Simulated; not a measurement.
**EuN, single point**

EuN is taken as a measured crystal structure (space group Fm-3m), 2 atoms in the cell. Source: COD entry 9008631, which need not be the ambient phase.

Theory: DFT, LDA+U, PAW, plane waves, scalar-relativistic.

Input:

```yaml
crystal:
  lattice:
    - [0.0, 2.507, 2.507]
    - [2.507, 0.0, 2.507]
    - [2.507, 2.507, 0.0]
  atoms:
    - { symbol: Eu, position: [0.0, 0.0, 0.0], spin: 7.0 }
    - { symbol: "N", position: [0.5, 0.5, 0.5] }
magnetization:
  spin_polarized: true
hamiltonian:
  xc: lda
  pseudopotentials: { kind: paw }
  hubbard: { sites: [{ species: Eu, l: f, u_eff: 3.8 }] }
basis:
  ecutwfc: 420
kpoints:
  mp_grid: { grid: [8, 8, 8] }
scf:
  occupations: { method: gaussian, width: 0.05 }
  lower_state_search: "off"
  algorithm: density_mixing
  max_iter: 70
  mixing: { algorithm: anderson, ndim: 1, beta: 0.05, preconditioner: none }
output:
  forces: true
  stress: true
```

The run was started with:
```sh
dft run input.yaml --threads 2 --pin off --max-ram 5120MiB --backend cpu --events-out ev --progress --plain --runs-dir out
```

Program output, abridged:

```
Eu: projections on atomic orbitals take those of the free atom [Kr 4d10] 4f7 5s2 5p6 5d0 6s2, of charge +0.00 (hamiltonian.pseudopotentials.projection_atoms); the dataset's partial waves leave at most 1.0e-3 of an orbital's norm unspanned inside its sphere
N: projections on atomic orbitals take those of the free atom [He] 2s2 2p3, of charge +0.00 (hamiltonian.pseudopotentials.projection_atoms); the dataset's partial waves leave at most 9.3e-9 of an orbital's norm unspanned inside its sphere
Pseudopotentials: kind: paw
Pseudopotential: Eu, paw, valence charge 17, recommended cutoff 420 eV (normal), Eu.paw
Pseudopotential: N, paw, valence charge 5, recommended cutoff 420 eV (normal), N.paw
Functional definition: SPW92
Crystal: 2 atoms, lattice volume = 31.513 Å³
Basis set: ecut = 420 eV, 609 PW (Γ)
Bands: 19, of which v1, the nominal top of the filled ones, is band 11 counted from 1 (10 counted from 0)
Symmetry: 48 space group operations
Space group: Fm-3m (ITA 225), of the structure as read, at distance tolerance 3.2e-5 Å
Magnetic group: BNS 225.116 (UNI 1618), of the structure as read, at distance tolerance 3.2e-5 Å
k-points: 29 of 512
Non-local potential: Eu, projectors of the file, l = 0: 3, l = 1: 2, l = 2: 2, l = 3: 3
Non-local potential: N, projectors of the file, l = 0: 2, l = 1: 2, l = 2: 1
PAW frozen core: Eu, regenerated for the run's functional, and the local potential with it (the file was generated under x = pbe(κ = 0.804, μ = 0.2195149727645171), c = pbe(β = 0.06672455060314922))
PAW frozen core: N, regenerated for the run's functional, and the local potential with it (the file was generated under x = pbe(κ = 0.804, μ = 0.2195149727645171), c = pbe(β = 0.06672455060314922))
Initial density: superposition of atomic densities (chi_scale 0.1, normalization cell)
Starting moments: Σ|m| = 7 μB on 1 of 2 sites
Initial wavefunctions: pseudopotential atomic-orbital guess
Functional: x = slater, c = lda
SCF iter   1: F=—  HF=-8940.128473 eV  |F-HF|=—  |Δ(HF+E_count)|=         —  Δρ=2.88e-1 (↑2.23e-1 ↓2.88e-1)  dr2=1.05e1  dr2_m=1.75e1  M=6.000 μB ∫|m|=6.426 μB  β_m=1.00  ethr=3.10e-3  ⟨swp⟩=5.7  Hψ=4657  notcnv=0
SCF iter   2: F=—  HF=-8930.357958 eV  |F-HF|=—  |Δ(HF+E_count)|=    9.77e0  Δρ=8.08e-2 (↑4.77e-2 ↓8.08e-2)  dr2=5.87e0  dr2_m=3.66e-1  M=6.000 μB ∫|m|=6.579 μB  β_m=1.00  ethr=3.10e-3  ⟨swp⟩=2.6  Hψ=2836  notcnv=0  defer=80
SCF iter   3: F=—  HF=-8928.697074 eV  |F-HF|=—  |Δ(HF+E_count)|=    1.66e0  Δρ=5.02e-2 (↑3.07e-2 ↓5.02e-2)  dr2=2.89e0  dr2_m=7.86e-2  M=6.000 μB ∫|m|=6.788 μB  β_m=1.00  ethr=3.10e-3  ⟨swp⟩=2.5  Hψ=1843  notcnv=0  defer=81
SCF iter   4: F=—  HF=-8928.512447 eV  |F-HF|=—  |Δ(HF+E_count)|=   1.85e-1  Δρ=3.40e-2 (↑2.51e-2 ↓3.40e-2)  dr2=1.44e0  dr2_m=4.48e-2  M=6.025 μB ∫|m|=6.977 μB  β_m=1.00  ethr=3.10e-3  ⟨swp⟩=1.6  Hψ=1127  notcnv=0  defer=81
SCF iter   5: F=—  HF=-8928.668035 eV  |F-HF|=—  |Δ(HF+E_count)|=   1.56e-1  Δρ=2.44e-2 (↑2.44e-2 ↓2.38e-2)  dr2=8.52e-1  dr2_m=2.57e-2  M=6.065 μB ∫|m|=7.090 μB  β_m=1.00  ethr=3.10e-3  ⟨swp⟩=1.5  Hψ=1475  notcnv=0  defer=82
SCF iter   6: F=—  HF=-8929.121232 eV  |F-HF|=—  |Δ(HF+E_count)|=   4.53e-1  Δρ=2.44e-2 (↑2.44e-2 ↓1.90e-2)  dr2=6.11e-1  dr2_m=2.61e-2  M=6.075 μB ∫|m|=7.135 μB  β_m=1.00  ethr=3.10e-3  ⟨swp⟩=1.6  Hψ=1252  notcnv=0  defer=82
SCF iter   7: F=—  HF=-8930.039885 eV  |F-HF|=—  |Δ(HF+E_count)|=   9.19e-1  Δρ=2.26e-2 (↑2.26e-2 ↓1.67e-2)  dr2=4.74e-1  dr2_m=2.12e-2  M=6.062 μB ∫|m|=7.152 μB  β_m=1.00  ethr=2.78e-3  ⟨swp⟩=1.6  Hψ=1266  notcnv=0  defer=82
[... 56 iterations left out ...]
SCF iter  64: F=—  HF=-8940.840445 eV  |F-HF|=—  |Δ(HF+E_count)|=   2.10e-3  Δρ=7.79e-4 (↑6.74e-4 ↓7.79e-4)  dr2=3.42e-4  dr2_m=1.76e-5  M=6.000 μB ∫|m|=7.064 μB  β_m=0.20  ethr=1.73e-6  ⟨swp⟩=1.0  Hψ=1018  notcnv=0  defer=81
SCF iter  65: F=—  HF=-8940.842333 eV  |F-HF|=—  |Δ(HF+E_count)|=   1.89e-3  Δρ=7.37e-4 (↑6.41e-4 ↓7.37e-4)  dr2=3.06e-4  dr2_m=1.58e-5  M=6.000 μB ∫|m|=7.064 μB  β_m=0.20  ethr=1.55e-6  ⟨swp⟩=1.0  Hψ=1028  notcnv=0  defer=81
SCF iter  66: F=—  HF=-8940.844036 eV  |F-HF|=—  |Δ(HF+E_count)|=   1.70e-3  Δρ=6.97e-4 (↑6.09e-4 ↓6.97e-4)  dr2=2.74e-4  dr2_m=1.42e-5  M=6.000 μB ∫|m|=7.064 μB  β_m=0.20  ethr=1.39e-6  ⟨swp⟩=1.0  Hψ=1018  notcnv=0  defer=81
SCF iter  67: F=—  HF=-8940.845570 eV  |F-HF|=—  |Δ(HF+E_count)|=   1.53e-3  Δρ=6.60e-4 (↑5.79e-4 ↓6.60e-4)  dr2=2.46e-4  dr2_m=1.27e-5  M=6.000 μB ∫|m|=7.064 μB  β_m=0.20  ethr=1.25e-6  ⟨swp⟩=1.0  Hψ=1018  notcnv=0  defer=81
SCF iter  68: F=—  HF=-8940.846951 eV  |F-HF|=—  |Δ(HF+E_count)|=   1.38e-3  Δρ=6.24e-4 (↑5.50e-4 ↓6.24e-4)  dr2=2.20e-4  dr2_m=1.15e-5  M=6.000 μB ∫|m|=7.064 μB  β_m=0.20  ethr=1.12e-6  ⟨swp⟩=1.1  Hψ=2355  notcnv=0
SCF iter  69: F=—  HF=-8940.848198 eV  |F-HF|=—  |Δ(HF+E_count)|=   1.25e-3  Δρ=5.91e-4 (↑5.23e-4 ↓5.91e-4)  dr2=1.97e-4  dr2_m=1.04e-5  M=6.000 μB ∫|m|=7.064 μB  β_m=0.20  ethr=1.00e-6  ⟨swp⟩=5.8  Hψ=5619  notcnv=0
SCF iter  70: F=—  HF=-8940.849321 eV  |F-HF|=—  |Δ(HF+E_count)|=   1.12e-3  Δρ=5.60e-4 (↑4.98e-4 ↓5.60e-4)  dr2=1.77e-4  dr2_m=9.33e-6  M=6.000 μB ∫|m|=7.064 μB  β_m=0.20  ethr=8.98e-7  ⟨swp⟩=1.0  Hψ=2352  notcnv=0
Error: did not converge after 70 iterations: onsite_residual = 1.92e-2 (threshold 1.00e-7), under the density mixer `anderson` [...]
```

Spin–orbit coupling is left out, so orbital moments of the f shell are missing. The cell's symmetry can hold the f shell in a filling that isn't the lowest. A static U favours moments and orbital order; the result depends on U and need not be the measured state. With one magnetic atom in the cell its copies can only be parallel; orders in a larger cell may lie lower. Only one magnetic start was run, with no search, so the state need not be the lowest.

The run took 6.3 s on 2 threads of Arm Neoverse V1, on a shared host, peak memory 0.27 GiB.
